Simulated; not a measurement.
# A relaxed cell of CaBe$_{2}$Ge$_{2}$ against its rivals

Atoms and cell were relaxed at zero pressure (1.9 % in volume from the start). The relaxed cell:

```yaml
crystal:
  lattice:
    - [4.03282, 0.00000, 0.00000]
    - [0.00000, 4.03282, 0.00000]
    - [0.00000, 0.00000, 9.85898]
  atoms:
    - { symbol: Ge, position: [0.25000, 0.25000, 0.36775] }
    - { symbol: Ge, position: [0.75000, 0.75000, 0.63225] }
    - { symbol: Ca, position: [0.25000, 0.25000, 0.74544] }
    - { symbol: Ca, position: [0.75000, 0.75000, 0.25456] }
    - { symbol: Be, position: [0.25000, 0.25000, 0.13483] }
    - { symbol: Be, position: [0.75000, 0.75000, 0.86517] }
    - { symbol: Ge, position: [0.75000, 0.25000, 0.00000] }
    - { symbol: Ge, position: [0.25000, 0.75000, 0.00000] }
    - { symbol: Be, position: [0.75000, 0.25000, 0.50000] }
    - { symbol: Be, position: [0.25000, 0.75000, 0.50000] }
```

Space group P4/nmm (No. 129); conventional cell a = 4.033 Å, b = 4.033 Å, c = 9.859 Å, α = 90.00°, β = 90.00°, γ = 90.00°.

Method: PBE, PAW datasets, plane waves to 420 eV, 8×8×3 Γ-centred mesh, gaussian occupations of width 0.143 eV. Spin: none; no U, no spin-orbit coupling.

Question: What is its formation energy?

Answer: -0.262 eV an atom at 0 K against the elements' lowest computed crystals and the free molecules of gases, with no empirical correction.

Question: Does it lie on the convex hull?

Answer: Among the phases that we computed and relaxed alike, the lowest mixture with other formulas is 40 % Be + 60 % CaGe₂ (shares of atoms). The cell lies 33 meV an atom above it, so it would gain by splitting into them.

The start was: a database entry at a slightly scaled volume.

Caveats: differences under 20 meV an atom lie within the error of meshes and cutoff; the relaxation keeps the start's symmetry, so a distorted cell may lie lower.

Run time: the run behind this (10 atoms in its input) took 72 s of wall time on 2 threads (processor not recorded). Launch command: `dft run input.yaml --threads 2 --pin off --max-ram 3584MiB --backend cpu --events-out ev --progress --plain --runs-dir out`. The program was a development build.
